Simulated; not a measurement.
## Ti$_{2}$O (P-3m1), a film clamped to a substrate

Theory: DFT r2SCAN+U, scalar-relativistic, plane waves, PAW. The runs took a 500 eV cutoff, a Γ-centred 18×18×10 mesh and Gaussian smearing (0.15 eV). U_eff on d shells: Ti 4 eV. No spin polarisation. Energies are free energies at this smearing, counted from the undisturbed cell; pressure is positive in compression.

The starting cell (relaxed at this level; it needn't be the usual structure):

```xyz
3
Lattice="2.9688 0.0000 0.0000 -1.4844 2.5711 0.0000 0.0000 0.0000 4.8887" Properties=species:S:1:pos:R:3 pbc="T T T"
Ti    1.4844    0.8570    1.3237
Ti    0.0000    1.7140    3.5651
O     0.0000    0.0000    0.0000
```

The cell (3 atoms, V0 = 37.32 Å³) is strained by p along both x and y and by q along z, fractional coordinates fixed. τp = (1/V0) ∂E/∂p = (σxx + σyy)(1 + p)(1 + q) and τq = (1/V0) ∂E/∂q = σzz(1 + p)², with tension positive.

| p | q | ΔE (meV/atom) | τp (GPa) | τq (GPa) |
| --- | --- | --- | --- | --- |
| 0.000 | 0.000 | 0.00 | -0.01 | -0.09 |
| -0.040 | 0.000 | 61.63 | -41.64 | -9.57 |
| 0.040 | 0.000 | 50.40 | 30.84 | 6.60 |
| 0.000 | -0.040 | 23.96 | -8.70 | -15.97 |
| 0.000 | 0.040 | 19.77 | 7.34 | 12.29 |

Get the second derivatives of the energy density.

Central differences give A = ∂τp/∂p = 906 GPa (C11 + C22 + 2 C12), C = ∂τq/∂q = 353 GPa (C33) and the cross term B = ∂τq/∂p = 202 GPa (C13 + C23); ∂τp/∂q = 200 GPa must equal B, and any difference shows higher-order terms. Steps this large leave an error of some per cent of A or C in all of these, which can swamp a small B. The ions are clamped.

A film of this crystal grows with z along the normal on a substrate that imposes p. How does its thickness respond, and what does the misfit cost?

Count p and q from the stress-free cell. A free surface needs τq = 0, so q = −(B/C) p = -0.57 p. The energy density left is (A − B²/C) p²/2 = M p², with the biaxial modulus M = 395 GPa; a misfit of 1 % costs 3.07 meV/atom, against 3.52 meV/atom if the thickness were held.

At p = 0.080 the energies along q are 196.4 (q = -0.080), 182.4 (q = 0.000), 298.9 (q = 0.080) meV/atom.

Does the linear rule hold at this misfit?

A parabola through the lowest point and its neighbours has its minimum at q = -0.031, 172.4 meV/atom. With the stress left in the starting cell, τp0 and τq0, linear elasticity gives q = −(τq0 + Bp)/C = -0.046 and E = V0(τp0 p + τq0 q + Ap²/2 + Bpq + Cq²/2)/N = 196.6 meV/atom. The energies differ by more than a tenth, so the quadratic law fails here: the gap holds the anharmonic part, with some error from the wide steps. Cubic terms also shift the vertex of so wide a parabola.

Forces appear on the atoms along this scan, and letting them relax would lower the energy and soften the response. No gap shows at this level, though a semilocal functional can close a small gap that the real compound has; without a gap these slopes depend on the k mesh and the smearing.

Timing: 19 of the runs behind this (r2SCAN+U single point; inputs of 3 atoms) took 9.1 to 24 s of wall time each (median 11 s), on 1 to 2 threads of Intel Xeon 6975P-C (Granite Rapids) or Intel Xeon Platinum 8559C (Emerald Rapids). Launch command of the longest: `dft run input.yaml --threads 2 --pin off --max-ram 5120MiB --backend cpu --events-out ev --progress --plain --runs-dir out`. The hosts were shared, and the program was a development build.
